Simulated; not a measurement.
Input file:

```yaml
crystal:
  lattice:
    - [4.0472218, 0.0, 0.0]
    - [0.0, 4.0472218, 0.0]
    - [0.0, 0.0, 4.0472218]
  atoms:
    - { symbol: In, position: [0.0, 0.0, 0.0] }
    - { symbol: Pt, position: [0.5, 0.5, 0.0] }
    - { symbol: Pt, position: [0.0, 0.5, 0.5] }
    - { symbol: Pt, position: [0.5, 0.0, 0.5] }
basis:
  ecutwfc: 420
kpoints:
  mp_grid: { grid: [10, 10, 10] }
hamiltonian:
  xc: pbe
scf:
  occupations: { method: gaussian, width: 0.1 }
output:
  forces: true
  stress: true
  eigenvalues: true
```

It can be run as
```bash
dft run input.yaml --threads 1 --pin off --backend cpu --events-out ev --progress --plain --runs-dir out  # memory cap (--max-ram) not shown
```

All numbers below come from DFT PBE, scalar-relativistic, plane waves, PAW.

Abridged output (final results; tables in files aren't shown):

```
SCF 1 converged in 6 iterations: F = -43168.315757 eV  dr2 = 2.68e-8
SCF converged after 6 iterations
Free energy (F): -43168.315757 eV
Harris-Foulkes:  -43168.315757 eV  (|F-HF|=9.98e-9)
Internal energy: -43168.300930 eV  (E = F + TS)
E sigma→0 (E₀):  -43168.308343 eV
Entropy (-TS):   -0.014827 eV (-3.707 meV/atom)
Fermi energy:    19.774190 eV
--- Per-component energies (eV) ---
  E_band       = -452.929462
  E_kinetic    = 2158.609088
  E_local      = -5693.399307  (includes V_loc(G=0)·N_el)
  E_nonlocal   = 968.114608
  E_hartree    = 2147.427694
  E_xc         = -1001.060322
  E_vxc        = -1008.590732  (∫ρ·V_xc dr)
  E_paw        = -32519.421387  (= ΣΔE_a)
  E_vpaw       = -1172.512292  (= ΣTr[D̂ρ^β])
  E_aug_tail   = 0.000680  (compensation charges beyond the density's cutoff)
  E_ewald      = -9228.571985
  E_smearing   = -0.014827  (= −TS)
--- Forces (eV/Å), atoms counted from 1 ---
  atom   1  In     0.00000000     0.00000000     0.00000000
  atom   2  Pt     0.00000000     0.00000000     0.00000000
  atom   3  Pt     0.00000000     0.00000000     0.00000000
  atom   4  Pt     0.00000000     0.00000000     0.00000000
--- Stress (GPa, compression-positive) ---
        0.261942       0.000000       0.000000
        0.000000       0.261942       0.000000
        0.000000       0.000000       0.261942
  P = ⅓ Tr σ = 0.2619 GPa (2.619 kbar)
--- Band table (eV; the first three rows and the last of 56) ---
  k-point 0: bands = ["-78.2362", "-78.2153", "-78.2153", "-32.5795", "-32.5795", "-32.5795", "-32.4373", "-32.4373", "-32.4373", "-32.3541", "-32.3541", "-32.3541", "5.4999", "5.4999", "5.5519", "5.5519", "5.5519", "9.6380", "13.5134", "14.9110", "14.9110", "14.9110", "15.0619", "15.0619", "17.8563", "17.8563", "17.8563", "18.9858", "18.9858", "19.7814", "20.2077", "20.2077", "20.2077", "20.2432", "20.2432", "20.2432", "25.1123", "26.5108", "26.5108", "28.8917", "28.8917"]
  k-point 1: bands = ["-78.2357", "-78.2158", "-78.2153", "-32.5764", "-32.5764", "-32.5743", "-32.4381", "-32.4381", "-32.4374", "-32.3599", "-32.3564", "-32.3564", "5.5053", "5.5115", "5.5532", "5.5567", "5.5567", "9.7540", "13.5851", "14.9296", "14.9533", "14.9533", "14.9979", "15.1482", "17.6946", "17.6946", "17.8146", "18.8321", "18.9794", "19.5772", "19.5772", "19.6822", "19.7181", "20.2435", "21.0502", "21.0502", "25.1921", "26.4752", "26.8150", "28.9448", "28.9448"]
  k-point 2: bands = ["-78.2344", "-78.2171", "-78.2153", "-32.5678", "-32.5678", "-32.5590", "-32.4407", "-32.4407", "-32.4380", "-32.3766", "-32.3627", "-32.3627", "5.5193", "5.5418", "5.5565", "5.5692", "5.5692", "10.0981", "13.7715", "14.7827", "14.9807", "15.0716", "15.0716", "15.3997", "17.3454", "17.3454", "17.7037", "18.2796", "18.9360", "18.9429", "19.0093", "19.0093", "19.4103", "20.2443", "22.0617", "22.0617", "24.7451", "26.3781", "28.0895", "28.7267", "28.7267"]
  k-point 55: bands = ["-78.2222", "-78.2222", "-78.2222", "-32.6549", "-32.5511", "-32.5511", "-32.5511", "-32.3710", "-32.3710", "-32.3588", "-32.3588", "-32.3588", "5.4993", "5.4993", "5.4993", "5.6722", "5.6722", "12.2905", "14.2849", "14.2849", "14.2849", "16.4253", "16.4253", "16.4253", "17.8160", "17.8160", "17.8160", "17.9658", "17.9658", "17.9658", "18.3339", "18.3339", "19.6252", "19.8374", "19.8374", "19.8374", "22.7303", "23.8352", "23.8352", "23.8352", "33.4275"]
```

Self-consistency was reached.

Spin–orbit coupling is left out, which can shift energies with elements as heavy as these.

The PBE single point behind this (4 atoms in its input) needed 12 s (wall time) on one thread (processor not recorded). The program was a development build.
